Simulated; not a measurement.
TlO3I (R3m) from a database of computed structures at its r2SCAN+rVV10 geometry, run at 4 levels of theory. No magnetic order and no zero-point or thermal motion.

The PBE+SOC input:
```yaml
crystal:
  lattice:
    - [3.1290858926, 1.8065785824, 2.6208663897]
    - [-3.1290858926, 1.8065785824, 2.6208663897]
    - [0.0, -3.6131571648, 2.6208663897]
  atoms:
    - { symbol: Tl, position: [0.0045147396, 0.0045147396, 0.0045147396] }
    - { symbol: I, position: [0.501259069, 0.501259069, 0.501259069] }
    - { symbol: O, position: [0.9070071996, 0.4624595009, 0.4624595009] }
    - { symbol: O, position: [0.4624595009, 0.9070071996, 0.4624595009] }
    - { symbol: O, position: [0.4624595009, 0.4624595009, 0.9070071996] }
kpoints:
  mp_grid: { grid: [6, 6, 6] }
  band_path:
    path:
      - [0.0, 0.0, 0.0]
      - [0.5, 0.5, 0.5]
      - [0.5165716133, 0.4834283867, 0.5]
      - [0.5, -0.4834283867, 0.4834283867]
      - [0.5, 0.0, 0.0]
      - [0.4917141933, -0.4917141933, 0.0]
      - [0.5082858067, 0.0, 0.4917141933]
      - [0.5, 0.0, 0.5]
    npoints: 1
hamiltonian:
  xc: pbe
scf:
  occupations: { method: fixed }
  n_extra_bands: 10
magnetization:
  noncollinear: true
  spin_orbit: true
output:
  forces: true
  stress: true
  eigenvalues: true
```

Main results, then, where recorded, the levels near the gap in eV from the Fermi energy (columns number the bands from 0), one row a point of the path (Γ, T, H₂, H₀, L, S₀, S₂, F):
```
Crystal: 5 atoms, lattice volume = 88.894 Å³
Symmetry: 6 space group operations + 6 with time reversal
Magnetic group: BNS 160.66 (UNI 1296)
```
```
Basis set: ecut = 420 eV, 1761 PW (Γ)
k-points: 32 of 216 (time reversal used)
SCF 1 converged in 9 iterations: F = -20693.097616 eV  dr2 = 3.16e-8
Free energy (F): -20693.097616 eV
Fermi energy:    6.545816 eV
--- Forces (eV/Å), atoms counted from 1 ---
  atom   1  Tl      0.00000      0.00000    -0.01333
  atom   2  I       0.00000      0.00000    -0.82567
  atom   3  O       0.50622      0.29227      0.27965
  atom   4  O     -0.50622      0.29227      0.27965
  atom   5  O       0.00000    -0.58453      0.27965
--- Stress (GPa, compression-positive) ---
        5.282875       0.000000       0.000000
        0.000000       5.282875       0.000000
        0.000000       0.000000       4.333515
  P = ⅓ Tr σ = 4.9664 GPa (49.664 kbar)
```
```tsv
band_40	band_41	band_42	band_43	band_44	band_45	band_46	band_47	band_48	band_49	band_50	band_51	band_52	band_53
-1.493	-1.493	-1.483	-1.483	-1.438	-1.438	-1.160	-1.160	5.640	5.640	6.586	6.586	7.135	7.135
-0.984	-0.984	-0.943	-0.943	-0.623	-0.623	-0.018	-0.018	2.455	2.455	2.913	2.913	3.732	3.732
-0.996	-0.983	-0.948	-0.947	-0.625	-0.624	-0.032	0.000	2.434	2.493	2.922	2.923	3.736	3.744
-0.996	-0.983	-0.948	-0.947	-0.625	-0.624	-0.032	0.000	2.434	2.493	2.922	2.923	3.736	3.744
-1.324	-1.324	-1.153	-1.153	-1.137	-1.137	-0.164	-0.164	3.777	3.777	4.321	4.321	6.101	6.101
-1.518	-1.516	-0.815	-0.809	-0.733	-0.728	-0.209	-0.200	3.330	3.363	3.924	3.947	4.953	4.956
-1.518	-1.516	-0.815	-0.809	-0.733	-0.728	-0.209	-0.200	3.330	3.363	3.924	3.947	4.953	4.956
-1.516	-1.516	-0.810	-0.810	-0.733	-0.733	-0.202	-0.202	3.344	3.344	3.934	3.934	4.954	4.954
```

PBE+SOC gives a direct gap of 2.43 eV at H₂.

r2SCAN. Against the first input these blocks differ (the band path and keys that only write files left aside):
```yaml
hamiltonian:
  xc: r2scan
scf:
  occupations: { method: fixed }
  n_extra_bands: 5
```
(magnetization left out)

```
Basis set: ecut = 500 eV, 2265 PW (Γ)
k-points: 32 of 216 (time reversal used)
SCF 1 converged in 7 iterations: F = -20687.336168 eV  dr2 = 7.01e-8
Free energy (F): -20687.336168 eV
Fermi energy:    6.275400 eV
--- Forces (eV/Å), atoms counted from 1 ---
  atom   1  Tl      0.00000      0.00000      0.00121
  atom   2  I       0.00000      0.00000      0.07857
  atom   3  O     -0.03958    -0.02285    -0.02668
  atom   4  O       0.03958    -0.02285    -0.02668
  atom   5  O       0.00000      0.04570    -0.02668
--- Stress (GPa, compression-positive) ---
        1.127302       0.000000       0.000000
        0.000000       1.127302       0.000000
        0.000000       0.000000       1.192698
  P = ⅓ Tr σ = 1.1491 GPa (11.491 kbar)
```
```tsv
band_20	band_21	band_22	band_23	band_24	band_25	band_26
-1.663	-1.663	-1.570	-1.333	7.115	7.334	7.334
-1.109	-1.109	-0.784	0.000	2.984	2.984	4.264
-1.118	-1.111	-0.786	0.000	2.991	2.997	4.272
-1.118	-1.111	-0.786	0.000	2.991	2.997	4.272
-1.487	-1.308	-1.259	-0.215	4.401	4.728	6.877
-1.684	-0.907	-0.866	-0.240	3.708	4.382	5.965
-1.684	-0.907	-0.866	-0.240	3.708	4.382	5.965
-1.684	-0.897	-0.878	-0.237	3.706	4.380	5.966
```

The r2SCAN gap is direct at T: 2.98 eV. With the atoms held, the mean pressure is +1.15 GPa (compression positive).

**Question.** Another run on the same cell gave
```
Basis set: ecut = 420 eV, 1761 PW (Γ)
k-points: 13 of 64 (time reversal used)
SCF 1 stopped early in 3 iterations: F = -20654.450098 eV  dr2 = 2.59e-4
SCF 2 stopped early in 7 iterations: F = -20661.234215 eV  dr2 = 2.78e-6
hybrid outer 1: dexx = +2.543e-2 eV, tail = 1.98e-4 eV
SCF 3 converged in 5 iterations: F = -20661.234047 eV  dr2 = 7.01e-10
hybrid outer 2: dexx = +2.715e-6 eV, tail = 5.72e-8 eV, Δε = 1.71e-3 eV, ΔF = 1.69e-2 eV/Å
SCF 4 converged in 2 iterations: F = -20661.234048 eV  dr2 = 3.73e-10
hybrid outer 3: dexx = +2.047e-9 eV, tail = 8.57e-10 eV, Δε = 4.17e-5 eV, ΔF = 9.23e-5 eV/Å
Free energy (F): -20661.234048 eV
Fermi energy:    5.846628 eV
--- Forces (eV/Å), atoms counted from 1 ---
  atom   1  Tl      0.00000      0.00000      0.00180
  atom   2  I       0.00000      0.00000      0.71556
  atom   3  O     -0.40318    -0.23278    -0.23910
  atom   4  O       0.40318    -0.23278    -0.23910
  atom   5  O       0.00000      0.46556    -0.23910
--- Stress (GPa, compression-positive) ---
        0.391446       0.000000       0.000000
        0.000000       0.391446       0.000000
        0.000000       0.000000       1.019149
  P = ⅓ Tr σ = 0.6007 GPa (6.007 kbar)
```
```tsv
band_20	band_21	band_22	band_23	band_24	band_25	band_26
-2.043	-2.043	-1.865	-1.706	7.871	8.210	8.210
-1.429	-1.429	-1.116	0.000	3.672	3.672	5.040
-1.436	-1.431	-1.118	-0.002	3.679	3.685	5.048
-1.436	-1.431	-1.118	-0.002	3.679	3.685	5.048
-1.833	-1.677	-1.477	-0.197	5.066	5.519	7.753
-2.069	-1.235	-0.915	-0.251	4.418	5.122	6.709
-2.069	-1.235	-0.915	-0.251	4.418	5.122	6.709
-2.068	-1.233	-0.918	-0.249	4.415	5.119	6.711
```
Which level of theory gave it?

**Answer.** It is HSE06, judged by the exchange loop and the size of the gap (a near hybrid could fit too), on 4×4×4; the blocks that differ from the first input, but for the band path:
```yaml
kpoints:
  mp_grid: { grid: [4, 4, 4] }
hamiltonian:
  xc: hse06
scf:
  occupations: { method: fixed }
  n_extra_bands: 5
```
(magnetization left out)
With HSE06 the gap is 3.67 eV and direct, at T. With the atoms held, the mean pressure is +0.6 GPa (compression positive). The stress of a hybrid is loosely converged here.

**Question.** In the first input these blocks are replaced (the band path and keys that only write files left aside):
```yaml
kpoints:
  mp_grid: { grid: [4, 4, 4] }
hamiltonian:
  xc: pbe0
scf:
  occupations: { method: fixed }
  n_extra_bands: 5
```
(magnetization left out)
What comes out?

**Answer.**
```
Basis set: ecut = 420 eV, 1761 PW (Γ)
k-points: 13 of 64 (time reversal used)
SCF 1 stopped early in 3 iterations: F = -20654.449255 eV  dr2 = 2.59e-4
SCF 2 stopped early in 7 iterations: F = -20657.632881 eV  dr2 = 4.06e-6
hybrid outer 1: dexx = +3.576e-2 eV, tail = 2.46e-4 eV
SCF 3 converged in 5 iterations: F = -20657.632889 eV  dr2 = 9.17e-10
hybrid outer 2: dexx = +2.734e-6 eV, tail = 7.45e-8 eV, Δε = 2.32e-3 eV, ΔF = 2.14e-2 eV/Å
SCF 4 converged in 2 iterations: F = -20657.632889 eV  dr2 = 8.48e-10
hybrid outer 3: dexx = +3.463e-9 eV, tail = 1.92e-9 eV, Δε = 2.69e-5 eV, ΔF = 2.97e-4 eV/Å
Free energy (F): -20657.632889 eV
Fermi energy:    5.481123 eV
--- Forces (eV/Å), atoms counted from 1 ---
  atom   1  Tl      0.00000      0.00000      0.00406
  atom   2  I       0.00000      0.00000      0.72269
  atom   3  O     -0.41013    -0.23679    -0.24223
  atom   4  O       0.41013    -0.23679    -0.24223
  atom   5  O       0.00000      0.47358    -0.24223
--- Stress (GPa, compression-positive) ---
        0.238300       0.000000       0.000000
        0.000000       0.238300       0.000000
        0.000000       0.000000       0.888465
  P = ⅓ Tr σ = 0.4550 GPa (4.550 kbar)
```
```tsv
band_20	band_21	band_22	band_23	band_24	band_25	band_26
-2.087	-2.087	-1.908	-1.749	8.597	8.951	8.951
-1.463	-1.463	-1.148	0.000	4.384	4.384	5.756
-1.470	-1.464	-1.150	-0.002	4.392	4.397	5.764
-1.470	-1.464	-1.150	-0.002	4.392	4.397	5.764
-1.871	-1.720	-1.509	-0.204	5.757	6.259	8.492
-2.114	-1.270	-0.933	-0.256	5.144	5.847	7.424
-2.114	-1.270	-0.933	-0.256	5.144	5.847	7.424
-2.113	-1.268	-0.935	-0.254	5.142	5.845	7.426
```
With PBE0 the gap is 4.38 eV and direct, at T. The mean pressure at these positions is +0.5 GPa, compression counted positive. The stress of a hybrid is loosely converged here.

The hybrids run on coarser meshes, which limits their stresses and small splittings of levels.

Totals of different functionals, or with and without spin-orbit coupling, can't be compared.

Only the levels marked +SOC include spin-orbit coupling.

Time and hardware: 7 timed runs behind this (inputs of 5 atoms) took 3.5 to 55 s of wall time each (median 23 s), on 4 threads of Arm Neoverse V2. For example: PBE band structure, 3.5 s; r2SCAN single point, 6.1 s; PBE0 single point, 45 s; HSE06 single point, 46 s; r2SCAN+rVV10 relaxation, 55 s. Launch command: `dft run input.yaml --threads 4 --pin off --max-ram 5529MiB --backend cpu --events-out ev --progress --plain --runs-dir out`. This isn't a like-for-like benchmark. The hosts were shared, so the times are rough. The program was a development build.
